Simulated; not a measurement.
Li2FeS2: the effect of fixed moment

Crystal: Li2FeS2.

```xyz
5
Lattice="-1.6948 2.3294 5.5188 1.6948 -2.3294 5.5188 1.6948 2.3294 -5.5188" Properties=species:S:1:pos:R:3 pbc="T T T"
Fe    0.0000    0.0000    0.0000
S     1.6948    0.0000    1.5032
S     0.0000    2.3294    4.0157
Li    0.0000    0.0000    3.3288
Li    0.0000    0.0000    7.7088
```

The cell comes from a database or a generator and needn't be the stable form of this composition.

Alike in all runs:

* Program: an electronic-structure code
* Task: single point
* Functional: PBE
* Potentials or basis: built-in PAW
* Cutoff: 420 eV (not typed: the program's choice for these potentials)
* k mesh: 8 × 8 × 8
* Occupations: fermi-dirac, width 0.05 eV

```tsv
fixed moment	spin	starting moments	energy over the lowest run (meV/atom)	pressure (GPa)	largest force (eV/Å)
0	collinear spin, program default start	-	145.6	-1.6	0.62
1.5	collinear spin, ferromagnetic start	[1.5, 0.0, 0.0, 0.0, 0.0] μB	?	?	?
2.2	collinear spin, ferromagnetic start	[2.2, 0.0, 0.0, 0.0, 0.0] μB	0.0	1.5	0.14
3	collinear spin, ferromagnetic start	[3.0, 0.0, 0.0, 0.0, 0.0] μB	24.7	3.6	0.84
3.8	collinear spin, ferromagnetic start	[3.8, 0.0, 0.0, 0.0, 0.0] μB	57.5	6.4	1.58
4.5	collinear spin, ferromagnetic start	[4.5, 0.0, 0.0, 0.0, 0.0] μB	204.9	7.4	1.76
6	collinear spin, ferromagnetic start	[6.0, 0.0, 0.0, 0.0, 0.0] μB	704.7	9.2	2.18
```

What does the run with fixed moment 1.5 give?

Energy over the lowest run 44.5 meV/atom; pressure 0.3 GPa; largest force 0.07 eV/Å.

Worked out: A parabola through the other rows of the energy over the lowest run, of slope -53.5 meV/atom per unit of fixed moment there, gives -25.3 meV/atom, against the run's 44.5. A parabola through the other rows of the pressure, of slope 1.96 GPa per unit of fixed moment there, gives 1.1 GPa, against the run's 0.3. The largest force follows no smooth curve through the other rows.

Caveats: the total moment is fixed, so each spin has its own Fermi level; the thresholds are loose for stress; a cell with one magnetic atom can't hold antiferromagnetic order, which such compounds often take (some runs); forces of over 1 eV/Å show positions far from the minimum, so gaps and moduli don't describe the material at rest (some runs).

Run times: 7 timed runs behind this (PBE single point; inputs of 5 atoms) needed 11 to 28 s of wall time each (median 20 s), on 2 threads of Arm Neoverse V1. Launch command: `dft run input.yaml --threads 2 --pin off --max-ram 5632MiB --backend cpu --events-out ev --progress --plain --runs-dir out`. The hosts were shared, and the program was a development build.
